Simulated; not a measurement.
CrN:

```
Cr N
1.0
     2.93230    0.00000    0.00000
     0.00000    2.93230    0.00000
     0.00000    0.00000    4.13465
Cr N
2 2
Direct
  0.50000 0.00000 0.26988
  0.00000 0.50000 0.73012
  0.00000 0.50000 0.23500
  0.50000 0.00000 0.76501
```

The cell is a database's computed one.

Alike in all runs: program unnamed; functional PBEsol; potentials or basis built-in PAW; cutoff 420 eV (not typed: the program's choice for these potentials); k mesh 9 × 9 × 7; occupations fermi-dirac, width 0.05 eV.

The same cell was started in several ways:

```tsv
start	free energy over the lowest (meV/atom)	net moment (μB)	site or absolute moments (μB)	gap
collinear spin, ferrimagnetic start of up to 3 μB	0.0	0.00	Cr +1.93, -1.93; N +0.02, -0.02	none (metal or under the smearing width)
collinear spin, ferromagnetic start of up to 3 μB	77.3	4.29	Cr +1.86; N -0.04	none (metal or under the smearing width)
collinear spin, antiferromagnetic start of up to 3 μB	0.0	0.00	Cr +1.93, -1.93; N +0.02, -0.02	none (metal or under the smearing width)
no spin polarisation	176.3	-	-	none (metal or under the smearing width)
collinear spin, ferromagnetic start of up to 4.5 μB	77.3	4.29	Cr +1.86; N -0.04	none (metal or under the smearing width)
collinear spin, random start of up to 1.76 μB	0.0	0.00	Cr -1.93, +1.93; N -0.02, +0.02	none (metal or under the smearing width)
```

The spin-polarised runs without a constraint all converged, yet they end up to 77 meV/atom apart: a converged run can sit in a state that isn't the lowest. Allowing spin polarisation gains 176 meV/atom. A still lower state may exist.

Caveats: the cell is far from rest, so the order of the states can change on relaxing; the magnetic or orbital state may not be the lowest (some runs).

Cost: 6 timed runs behind this (PBEsol single point; inputs of 4 atoms) needed 2.2 to 13 s of wall time each (median 8.9 s), on 2 threads of Arm Neoverse V1. Launch command: `dft run input.yaml --threads 2 --pin off --max-ram 5632MiB --backend cpu --events-out ev --progress --plain --runs-dir out`. The hosts were shared, so the times are rough. The program was a development build.
